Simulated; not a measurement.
# CsNbWO6: the band gap up the ladder of functionals

The task here is to estimate one member of a computed series from the others.

Program: an electronic-structure code. PAW datasets, plane waves. No spin polarisation and no zero-point or thermal motion.

### The cell

The cell was relaxed beforehand with r2SCAN.

It is orthorhombic, Imma (No. 74); a = 7.311 Å, b = 7.384 Å, c = 10.416 Å in the conventional setting, 15.62 Å³ an atom. Near Cs stand 6 O at 3.23–3.33 Å; near Nb stand 6 O at 1.96–1.99 Å; near W stand 6 O at 1.90–1.92 Å; near O stand 2 W at 1.92 Å; near O stand 2 Nb at 1.96 Å.

Coordinates:

```
Cs Nb W O
1.0
    -3.65549    3.69190    5.20804
     3.65549   -3.69190    5.20804
     3.65549    3.69190   -5.20804
Cs Nb W O
2 2 2 12
Direct
  0.12256 0.87256 0.25000
  0.87744 0.12744 0.75000
  0.00000 0.50000 0.50000
  0.50000 0.50000 0.00000
  0.50000 0.50000 0.50000
  0.50000 0.00000 0.00000
  0.55747 0.80747 0.75000
  0.18732 0.43732 0.75000
  0.55884 0.81715 0.12063
  0.19653 0.43822 0.37937
  0.19653 0.81715 0.75831
  0.55884 0.43822 0.74169
  0.44253 0.19253 0.25000
  0.81268 0.56268 0.25000
  0.44116 0.18285 0.87937
  0.80347 0.56178 0.62063
  0.80347 0.18285 0.24169
  0.44116 0.56178 0.25831
```

The first run:

input.yaml

```yaml
crystal:
  lattice:
    - [-3.6554910919, 3.6918997224, 5.2080368507]
    - [3.6554910919, -3.6918997224, 5.2080368507]
    - [3.6554910919, 3.6918997224, -5.2080368507]
  atoms:
    - { symbol: Cs, position: [0.1225583508, 0.8725583508, 0.25] }
    - { symbol: Cs, position: [0.8774416492, 0.1274416492, 0.75] }
    - { symbol: Nb, position: [0.0, 0.5, 0.5] }
    - { symbol: Nb, position: [0.5, 0.5, 0.0] }
    - { symbol: W, position: [0.5, 0.5, 0.5] }
    - { symbol: W, position: [0.5, 0.0, 0.0] }
    - { symbol: O, position: [0.5574726995, 0.8074726995, 0.75] }
    - { symbol: O, position: [0.1873188455, 0.4373188455, 0.75] }
    - { symbol: O, position: [0.5588426867, 0.8171546974, 0.1206272793] }
    - { symbol: O, position: [0.196527418, 0.4382154074, 0.3793727207] }
    - { symbol: O, position: [0.196527418, 0.8171546974, 0.7583120107] }
    - { symbol: O, position: [0.5588426867, 0.4382154074, 0.7416879893] }
    - { symbol: O, position: [0.4425273005, 0.1925273005, 0.25] }
    - { symbol: O, position: [0.8126811545, 0.5626811545, 0.25] }
    - { symbol: O, position: [0.4411573133, 0.1828453026, 0.8793727207] }
    - { symbol: O, position: [0.803472582, 0.5617845926, 0.6206272793] }
    - { symbol: O, position: [0.803472582, 0.1828453026, 0.2416879893] }
    - { symbol: O, position: [0.4411573133, 0.5617845926, 0.2583120107] }
kpoints:
  mp_grid: { grid: [6, 6, 6] }
  band_path:
    path:
      - [[0.0, 0.0, 0.0], [0.5, 0.5, -0.5], [0.3731638827007, 0.6268361172993, -0.3731638827007]]
      - [[-0.3731638827007, 0.3731638827007, 0.3731638827007], [0.0, 0.0, 0.0], [0.3756295211612, -0.3756295211612, 0.3756295211612]]
      - [[0.6243704788388, 0.3756295211612, -0.3756295211612], [0.5, 0.5, -0.5]]
      - [[0.0, 0.0, 0.0], [4.735014696035e-17, 0.5, 2.332884596106e-17], [0.25, 0.25, 0.25], [0.5, 1.180291398818e-16, 2.332884596106e-17], [0.0, 0.0, 0.0], [4.507583438664e-17, -1.500397144082e-17, 0.5], [0.25, 0.25, 0.25]]
    npoints: 10
hamiltonian:
  xc: pbe
scf:
  occupations: { method: fermi_dirac, width: 0.02 }
  n_extra_bands: 8
output:
  forces: true
  stress: true
  eigenvalues: true
```

Among the steps run: PBE band path; Single point with r2SCAN; Single point with HSE06; Single point with PBE+SOC; PBE0.

One table of the session follows, with a row left open; its other results are not shown here.

```
  level  gap (eV)
    PBE         ?
 r2SCAN      3.14
  HSE06      4.08
PBE+SOC      2.72
   PBE0      4.83
```

Q: Estimate the row for PBE from the others.

As computed: gap (eV): 2.84. In the column «gap (eV)» it lies between PBE+SOC (2.72) and r2SCAN (3.14).

Meshes: PBE 6×6×6, r2SCAN 6×6×6, HSE06 4×4×4, PBE+SOC 6×6×6, PBE0 4×4×4

What this shows: PBE+SOC gives the least gap, 2.72 eV, and PBE0 the largest, 4.83 eV. PBE reaches 69 % of the HSE06 value, and r2SCAN 77 %. PBE0 lies 0.75 eV above HSE06, which differs from it by screening the long-range exchange.

Caveats from the session: Warnings in the runs' records: stress scf threshold loose, stress exchange threshold loose.

Run times: 5 timed runs behind this (inputs of 18 atoms) took 32 s to 4.9 min of wall time each (median 46 s), on one NVIDIA H100 GPU, with 4 threads of AMD EPYC 7R13 (Zen 3). Among them: r2SCAN single point, 43 s; PBE band structure, 46 s; PBE0 single point, 3.3 min; HSE06 single point, 4.9 min. Each time covers all that its run computed. The hosts were shared, and the program was a development build.
